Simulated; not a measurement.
Strain response of VPt$_{2}$

Theory: DFT PBE, scalar-relativistic, plane waves, PAW. Settings: 420 eV cutoff, 14×10×4 k-mesh, Gaussian smearing of 0.10 eV, no spin polarisation.

Reference structure (relaxed):

```xyz
6
Lattice="2.7421 0.0000 0.0000 0.0000 3.8231 0.0000 0.0000 0.0000 8.4173" Properties=species:S:1:pos:R:3 pbc="T T T"
V     0.0000    0.0000    0.0000
V     1.3710    1.9115    4.2087
Pt    1.3710    1.9115    7.0671
Pt    0.0000    0.0000    5.5589
Pt    0.0000    0.0000    2.8584
Pt    1.3710    1.9115    1.3502
```

Deformation: biaxial strain in the a-b plane, with the length and tilt of c and the atoms relaxed, all within the symmetry that the strain leaves. Energies are extrapolated to zero smearing. On this cell's mesh the reference holds a stress of up to 0.14 GPa.

Spin–orbit coupling is left out, which can shift energies with elements as heavy as these.

**Question.** Give the structure at +2.0 %.

**Answer.**
```xyz
6
Lattice="2.7969 0.0000 0.0000 0.0000 3.8995 0.0000 0.0000 0.0000 8.2862" Properties=species:S:1:pos:R:3 pbc="T T T"
V     0.0000    0.0000    0.0000
V     1.3985    1.9498    4.1431
Pt    1.3985    1.9498    6.9396
Pt    0.0000    0.0000    5.4897
Pt    0.0000    0.0000    2.7965
Pt    1.3985    1.9498    1.3466
```
Space group Immm (71), 16.1 meV/atom over the relaxed crystal.

Wall times with 6 atoms in the input, where recorded: PBE single point, 20 s; PBE cell relaxation (3 runs), 92 s to 2 min each. They ran on one thread (processor not recorded). The times give a sense of scale, and aren't a controlled comparison. The program was a development build.
